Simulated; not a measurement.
The elements of this relaxed crystal are hidden behind letters.

```
lattice vectors (Å)
   3.1173    0.0000    0.0000
  -1.5587    2.6997    0.0000
   0.0000    0.0000   13.9440
fractional positions
X 0.3333 0.6667 0.7500
X 0.6667 0.3333 0.2500
Z 0.3333 0.6667 0.0890
Z 0.6667 0.3333 0.5890
Z 0.6667 0.3333 0.9110
Z 0.3333 0.6667 0.4110
Q 0.0000 0.0000 0.0000
Q 0.0000 0.0000 0.5000
```

The calculation used DFT PBE, scalar-relativistic, plane waves, PAW. Plane waves to 420 eV, a 12×12×4 mesh through Γ for the 8-atom cell and 0.10 eV Gaussian smearing; no spin polarisation.

| Quantity | Value |
| --- | --- |
| Space group | P6_3/mmc (No. 194) |
| Conventional cell | a = 3.117 Å, c = 13.944 Å |
| Volume per atom | 14.67 Å³ |
| Density | 6.36 g/cm³ |
| Formation energy | −0.54 eV/atom |
| Gap on the 12×12×4 mesh of the 8-atom cell | 0 eV (a metal) |

Energies are uncorrected and count from the elements' standard states at the same level.

Q: X is a p-block element of period 3, Z is a d-block element of period 5 and Q is a p-block element of period 2. Which elements are they?

A: X = Al, Z = Nb, Q = C, so the formula is Nb2AlC, here in the MAX phase (211) type. Density times volume gives a mean mass of 6.36 × 14.67/1.6605 = 56.2 u per atom, and this set has 56.2 u. Around Al lie 6 Nb at 2.88 Å and 6 Al at 3.12 Å; Nb is surrounded by 3 C at 2.19 Å, 3 Al at 2.88 Å and 9 Nb at 3.07–3.12 Å; C has 6 Nb at 2.19 Å. Other sets within the hints have nearly the same mass, so mass alone doesn't settle it; this one was computed.

A later test with randomly moved atoms came back to the same energy, though modes that don't fit the test's cell weren't probed.

Wall time of the runs with 8 atoms in the input, where recorded: PBE single point (2 runs), 1.8 to 7.1 s each; PBE cell relaxation, 51 s. They ran on one thread of Intel Xeon 6975P-C (Granite Rapids). Launch command: `dft run input.yaml --threads 1 --pin off --max-ram 2560MiB --backend cpu --events-out ev --progress --plain --runs-dir out`. The times give a sense of scale, and aren't a controlled comparison. The hosts were shared with other jobs. The program was a development build.
